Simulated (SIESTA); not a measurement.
BW under changes of volume

One of the cells (10.376 Å³/atom); the others are scaled copies at fixed shape and fractional positions:

```
CELL_PARAMETERS angstrom
1.58091 -4.24112 0.00000
1.58091 4.24112 0.00000
0.00000 0.00000 3.09513
ATOMIC_POSITIONS crystal
W 0.14461 0.85539 0.25000
W 0.85539 0.14461 0.75000
B 0.43898 0.56102 0.25000
B 0.56102 0.43898 0.75000
```

The cell comes from a database or a generator and needn't be the stable form of this composition.

| Property | Result |
| --- | --- |
| Program | SIESTA 5.4.2 |
| Functional | LDA |
| Potentials or basis | PseudoDojo 0.4 standard (LDA files) |
| Basis | DZP (energy shift 0.003 Ry; two zetas on semicore shells) |
| Grid cutoff | 800 Ry |
| Energy shift | 0.003 Ry |
| k mesh | 9 × 9 × 9 |
| Occupations | fermi-dirac, width 0.05 eV |
| Spin | no spin polarisation |

```tsv
volume (Å³/atom)	energy over the lowest point (meV/atom)	pressure (GPa)	largest force (eV/Å)
9.754	?	?	?
9.961	5.59	8.5	0.113
10.169	0.00	0.4	0.094
10.376	4.44	-7.0	0.075
10.584	17.90	-13.6	0.092
10.791	39.45	-19.5	0.141
10.999	68.24	-24.8	0.188
```

What does the run at 9.754 Å³/atom give?

Energy over the lowest point 22.36 meV/atom; pressure 17.6 GPa; largest force 0.134 eV/Å.

Worked out: A Birch-Murnaghan fit of order 3 (a polynomial in V^(-2/3)) to the other rows has its minimum at 10.18 Å³/atom with B0 = V·E''(V) = 379 GPa and B' = 4.4 at fixed shape and positions, which overstates the stiffness. It gives 22.37 meV/atom at 9.754 Å³/atom, against the run's 22.36, and -dE/dV = 17.6 GPa, against 17.6.

Energies are extrapolated to zero smearing.

Caveats: short orbitals over semicore shells can move pressures by several GPa; the basis of atomic orbitals isn't converged, which shifts pressures, moduli and gaps.

Timing: 7 timed runs behind this (LDA single point; inputs of 4 atoms) needed 3.7 to 4.6 min of wall time each (median 4.3 min), on one thread of Intel Xeon 6975P-C (Granite Rapids). Launch command of the longest: `siesta < BW.fdf > BW.out 2>&1`. The hosts were shared with other jobs.
